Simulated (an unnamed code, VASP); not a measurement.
One calculation of HgS, two programs

```
Hg S
1.0
     0.00000    2.59010    2.59010
     2.59010    0.00000    2.59010
     2.59010    2.59010    0.00000
Hg S
1 1
Direct
  0.00000 0.00000 0.00000
  0.50000 0.50000 0.50000
```

Alike in both runs: task single point; functional PBE; dispersion D3(BJ); k mesh 12 × 12 × 12; occupations gaussian, width 0.05 eV; no spin polarisation.

|  | VASP | unnamed code |
| --- | --- | --- |
| version | VASP 6.6.1 | unnamed code |
| potentials or method | VASP PAW PBE potentials, release 64 (Hg, S) | scalar-relativistic, plane waves, PAW |
| plane-wave cutoff (eV) | 520 | 420 |
| valence electrons in the cell | 18 | 26 |

```tsv
	VASP	unnamed code	unnamed code less VASP
gap on the k mesh at the Fermi level (eV)	none	none	-
pressure (GPa)	21.3	20.2	-1.03
```

A gap of «none» marks a metal or a gap that the smearing closes. The two sets of potentials don't hold the same shells in valence.

Caveats: so large a pressure means that the cell lies far from this level's equilibrium, or that cutoff or potentials fall short (VASP); pairwise dispersion overbinds metals, which lowers pressure and volume. Spin-orbit coupling is left out, which matters for the levels of Hg.

Cost of the runs:

|  | VASP | unnamed code |
| --- | --- | --- |
| wall time | not given | 0.98 s |
| run on | 1 core | 1 thread |
| processor | Intel Xeon Platinum 8559C (Emerald Rapids) | AMD EPYC 9R45 (Zen 5) |
| launch command | `mpirun -np 1 vasp_std > vasp.out` | `dft run input.yaml --threads 1 --pin off --max-ram 2560MiB --backend cpu --events-out ev --progress --plain --runs-dir out` |

Each time is that of a single run on a host shared with other jobs, which can slow it. A time includes anything else that the run computed. The unnamed code was a development build.
